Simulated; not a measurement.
FeO:

```
Fe O
1.0
    -1.60210    1.60210    2.08339
     1.60210   -1.60210    2.08339
     1.60210    1.60210   -2.08339
Fe O
1 1
Direct
  0.00000 0.00000 0.00000
  0.50000 0.50000 0.00000
```

The cell comes from a database or a generator and needn't be the stable form of this composition.

Base run:

```yaml
Program: an electronic-structure code
Functional: PBE
Potentials_or_basis: built-in PAW
Cutoff: "420 eV (not typed: the program's choice for these potentials)"
k_mesh: 12 × 12 × 12
Occupations: fermi-dirac, width 0.05 eV
Spin: collinear spin, ferromagnetic start
Starting_moments: "[4.5, 0.0] μB"
```

Its results: band gap on the k mesh none (metal or under the smearing width); pressure -8.7 GPa.

After a change of settings the same cell gave: band gap on the k mesh none (metal or under the smearing width); pressure -29.8 GPa. Which change was it?
A. spin from collinear spin, ferromagnetic start to no spin polarisation
B. moments at the start from [4.5, 0.0] to [3.0, 0.0]
C. spin from collinear spin, ferromagnetic start to collinear spin, random start; moments at the start from [4.5, 0.0] to [-2.68, 0.0]

A.

Caveats: semilocal functionals often make such compounds metallic where correlation or magnetic order opens a gap, which also shifts bond lengths; a cell with one magnetic atom can't hold antiferromagnetic order, which such compounds often take (some runs); the pressure on the cell as given is tens of GPa (some runs).

Timing: 5 timed runs behind this (PBE single point; inputs of 2 atoms) took 1.7 to 7.8 s of wall time each (median 6.3 s), on 2 threads of Arm Neoverse V1. Launch command: `dft run input.yaml --threads 2 --pin off --max-ram 5632MiB --backend cpu --events-out ev --progress --plain --runs-dir out`. The hosts were shared with other jobs. The program was a development build.
